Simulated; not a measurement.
EuO: the effect of functional

The system is EuO.

```
Eu O
1.0
     0.00000    2.55469    2.55469
     2.55469    0.00000    2.55469
     2.55469    2.55469    0.00000
Eu O
1 1
Direct
  0.00000 0.00000 0.00000
  0.50000 0.50000 0.50000
```

The cell isn't the ideal one: volume scaled by 0.98.

Alike in all runs:

| Property | Result |
| --- | --- |
| Program | unnamed code |
| Task | single point |
| Potentials or basis | all-electron LAPW, scalar-relativistic |
| Basis error allowed | 0.001 eV/atom |
| k mesh | 9 × 9 × 9 |
| Occupations | fermi-dirac, width 0.05 eV |
| Spin | collinear spin, ferromagnetic start |
| Starting moments | [7.0, 0.0] μB |

```tsv
functional	cutoff	pressure (GPa)	moment (μB)
LDA	294 eV (chosen from the basis error)	?	?
PBEsol	295 eV (chosen from the basis error)	-7.6	6.96
r2SCAN	295 eV (chosen from the basis error)	-3.4	6.99
```

Task: What does the run with functional LDA give?

Result: Pressure -11.5 GPa; moment 6.91 μB.

Caveats: an open f shell can end in a state above the lowest; a cell with one magnetic atom can't hold antiferromagnetic order, which such compounds often take.

Runs at the PBE level aren't shown here.

Wall time of the runs with 2 atoms in the input: LDA single point, 6.1 s; PBEsol single point, 6.3 s; r2SCAN single point, 11 s. They ran on 2 threads of AMD EPYC 9R45 (Zen 5). Each time covers all that its run computed. The hosts were shared, and the program was a development build.
